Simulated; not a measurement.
Method: DFT PBE, scalar-relativistic, plane waves, PAW. All cells share a 420 eV cutoff and Γ-centred k meshes spaced at most about 0.3 Å⁻¹ (about 0.25 or finer for metals, 2π included). No spin polarisation.

Temperature and zero-point effects are left out.

Question: Which of these relaxed structures of LiSi is the lowest in energy?
A.

Space group I4_1/a:1 (No. 88). a = 9.342 Å, b = 9.342 Å, c = 5.741 Å, α = 90.00°, β = 90.00°, γ = 90.00°
```csv
atom,site,symmetry,x,y,z
Li,16f,1,0.0809,0.3647,0.5704
Si,16f,1,0.1106,0.2973,0.0298
```

B.

Space group P-6m2 (No. 187). a = 2.768 Å, b = 2.768 Å, c = 4.297 Å, α = 90.00°, β = 90.00°, γ = 120.00°
| atom | site | symmetry | x | y | z |
| --- | --- | --- | --- | --- | --- |
| Li | 1f | -6m2 | 0.6667 | 0.3333 | 0.5000 |
| Si | 1c | -6m2 | 0.3333 | 0.6667 | 0.0000 |

C.

Space group P2_1/m (No. 11). a = 5.558 Å, b = 3.794 Å, c = 6.250 Å, α = 90.00°, β = 105.77°, γ = 90.00°
| atom | site | symmetry | x | y | z |
| --- | --- | --- | --- | --- | --- |
| Li | 2e | m | 0.6193 | 0.7500 | 0.6638 |
| Li | 2e | m | 0.3231 | 0.2500 | 0.8330 |
| Si | 2e | m | 0.1293 | 0.7500 | 0.0799 |
| Si | 2e | m | 0.8720 | 0.2500 | 0.5185 |

Answer: A. The next of these, C, lies 39 meV/atom higher. Counting Si atoms around Li (those within 1.25 times the shortest such distance or 1.15 times the sum of covalent radii; a slash parts the counts of unlike sites): A has Li 8; C has Li 5/7; B has Li 6. A holds Si–Si bonds in all directions (shortest 2.42 Å); C holds Si–Si nets (shortest 2.42 Å) (bonds between like non-metal atoms; other contacts aren't counted). Origin: A, reached from a measured cell (COD); B, invented; C, invented, then shaken at random and relaxed again.

Cells relaxed within their symmetry can be saddle points. Some types were kept out of the candidates beforehand, so the set may lack a known form.
